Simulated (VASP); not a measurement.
The system is TlCl.

```
CELL_PARAMETERS angstrom
3.83400 0.00000 0.00000
0.00000 3.83400 0.00000
0.00000 0.00000 3.83400
ATOMIC_POSITIONS crystal
Tl 0.00000 0.00000 0.00000
Cl 0.50000 0.50000 0.50000
```

Base run:

| Quantity | Value |
| --- | --- |
| Program | VASP 6.6.1 |
| Functional | PBEsol |
| Potentials or basis | VASP PAW PBE potentials, release 64 (Tl_d, Cl) |
| Cutoff | 520 eV |
| k mesh | 8 × 8 × 8 |
| Occupations | gaussian, width 0.02 eV |
| Spin | no spin polarisation |

Its results: band gap on the k mesh 1.94 eV, direct.

Task: The run is repeated on the same cell with these changes: functional from PBEsol to PBE. What comes out?

Result: Band gap on the k mesh 2.08 eV, direct.

Caveats: spin-orbit coupling is left out, which as a rule narrows the gap of such compounds by several tenths of an eV.

Cost: of two timed runs behind this (inputs of 2 atoms), the shorter needed 56 s of wall time and the longer 57 s, on one MPI rank of Intel Xeon Platinum 8259CL (Skylake/Cascade Lake). The hosts were shared, so the times are rough.
